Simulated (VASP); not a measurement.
The system is BiClO.

```
Bi Cl O
1.0
     3.88551    0.00000    0.00000
     0.00000    3.88551    0.00000
     0.00000    0.00000    7.34890
Bi Cl O
2 2 2
Direct
  0.00000 0.50000 0.67096
  0.50000 0.00000 0.32904
  0.50000 0.00000 0.85280
  0.00000 0.50000 0.14720
  0.50000 0.50000 0.50000
  0.00000 0.00000 0.50000
```

| Property | Result |
| --- | --- |
| Program | VASP 6.6.1 |
| Task | relaxation of cell and atoms |
| Functional | optB86b-vdW |
| Potentials or basis | VASP PAW PBE potentials, release 64 (Bi_d, Cl, O) |
| Cutoff | 600 eV |
| k mesh | 7 × 7 × 4 |
| Occupations | fermi-dirac, width 0.05 eV |
| Spin | no spin polarisation |

At the start: pressure 1.8 GPa; volume 18.49 Å³/atom.

**Question.** Where does the relaxation end?

**Answer.** Over 6 steps the energy falls by 2.1 meV/atom and the volume is 18.74 Å³/atom (+1.4 %); space group P4/nmm (No. 129, to 0.05 Å).

The path:
```
step  energy change (eV)  largest force (eV/Å)  pressure (GPa)  volume (Å³)
   1              0.0000                0.3491            1.80       110.95
   2             -0.0006                0.3009           -1.70       114.32
   3             -0.0123                0.0111           -0.03       112.63
   4             -0.0123                0.0176            0.00       112.60
   5             -0.0123                0.0137            0.01       112.56
   6             -0.0124                0.0087            0.03       112.46
```

Final structure:
```
CELL_PARAMETERS angstrom
3.90806 0.00000 0.00000
0.00000 3.90806 0.00000
0.00000 0.00000 7.36331
ATOMIC_POSITIONS crystal
Bi 0.00000 0.50000 0.67238
Bi 0.50000 0.00000 0.32762
Cl 0.50000 0.00000 0.85259
Cl 0.00000 0.50000 0.14741
O 0.50000 0.50000 0.50000
O 0.00000 0.00000 0.50000
```

The cell as given is a measured one (18.49 Å³/atom); optB86b-vdW puts the equilibrium volume +1.4 % from it, thermal expansion not counted.

Caveat: the PAW data sets were made with another functional, which shifts forces and pressure a little.

The optB86b-vdW cell relaxation behind this (6 atoms in its input) took 8.3 min (wall time) on one MPI rank of Intel Xeon Platinum 8559C (Emerald Rapids). Command: `mpirun -np 1 vasp_std > vasp.out`. The host was shared, so the time is rough.
